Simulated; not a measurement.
Energy landscape near a ZnAg structure

These are results of an electronic-structure code, DFT PBEsol, scalar-relativistic, plane waves, PAW, not measurements.

Settings: cutoff 420 eV, Γ-centred mesh 16×16×10 on the computed 2-atom cell, Gaussian smearing of 0.10 eV; no spin polarisation.

Reference cell:

```
Zn Ag
1.0
     1.55083   -2.29968    0.00000
     1.55083    2.29968    0.00000
     0.00000    0.00000    4.42916
Zn Ag
1 1
Direct
  0.50000 0.50000 0.50000
  0.00000 0.00000 0.00000
```

Each variant moves atoms of this cell by the vectors given, if any (Å), and then applies a symmetric strain (tensor components, Cartesian axes). The reference cell isn't relaxed at this level. Energies are per atom at zero smearing, counted from the lowest variant. Pressure is positive in compression.

1. strain (xx yy zz yz xz xy, %) 3.94 0.94 0.94 0.00 0.00 0.00
2. strain (xx yy zz yz xz xy, %) -4.12 -2.65 -2.60 0.00 0.00 0.00
3. strain (xx yy zz yz xz xy, %) 0.51 -0.55 2.98 0.00 0.00 0.00; moves: Zn1 (-0.150, 0.000, 0.000); Ag2 (0.150, 0.000, 0.000)

```tsv
result	ΔE (meV/atom)	P (GPa)	largest force (eV/Å)
A	0.0	9.45	0.00
B	25.1	-3.56	0.46
C	2.2	-7.34	0.00
```

Q: Which variant gave which result?

A: A is 2, B is 3, C is 1. The pressure falls as the cell grows: from the smallest volume to the largest the variants are 2, 3, 1.

Timing: 3 timed runs behind this (PBEsol single point; inputs of 2 atoms) took 25 to 52 s of wall time each, on one thread (processor not recorded). Launch command: `dft run input.yaml --threads 1 --pin off --max-ram 1331MiB --backend cpu --events-out ev --progress --plain --runs-dir out`. The program was a development build.
